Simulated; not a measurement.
The system is BaLiF3.

```
Ba F Li
1.0
     3.98858    0.00000    0.00000
     0.00000    3.98858    0.00000
     0.00000    0.00000    3.98858
Ba F Li
1 3 1
Direct
  0.00000 0.00000 0.00000
  0.50000 0.00000 0.50000
  0.50000 0.50000 0.00000
  0.00000 0.50000 0.50000
  0.50000 0.50000 0.50000
```

The cell comes from a database or a generator and needn't be the stable form of this composition.

Base run:

| Property | Result |
| --- | --- |
| Program | unnamed code |
| Functional | LDA |
| Potentials or basis | all-electron LAPW, scalar-relativistic |
| Cutoff | 258 eV (chosen from the basis error) |
| Basis error allowed | 0.002 eV/atom |
| k mesh | 7 × 7 × 7 |
| Occupations | fermi-dirac, width 0.05 eV |
| Spin | no spin polarisation |

Its results: band gap on the k mesh 6.56 eV, direct; pressure -5.9 GPa.

Question: The run is repeated on the same cell with these changes: functional from LDA to r2SCAN. What comes out?

Answer: Band gap on the k mesh 7.39 eV, direct; pressure -0.4 GPa.

r2SCAN gives the wider gap, since meta-GGAs in the generalised Kohn-Sham scheme recover part of the derivative discontinuity.

Caveats: spin-orbit coupling is left out, which moves the levels of the heavy elements.

Wall times with 5 atoms in the input: LDA band structure, 4.8 s; r2SCAN band structure, 6.1 s. They ran on 4 threads of Arm Neoverse V1. Launch command: `dft run input.yaml --threads 4 --pin off --max-ram 12288MiB --backend cpu --events-out ev --progress --plain --runs-dir out`. Each time covers all that its run computed. The hosts were shared, so the times are rough. The program was a development build.
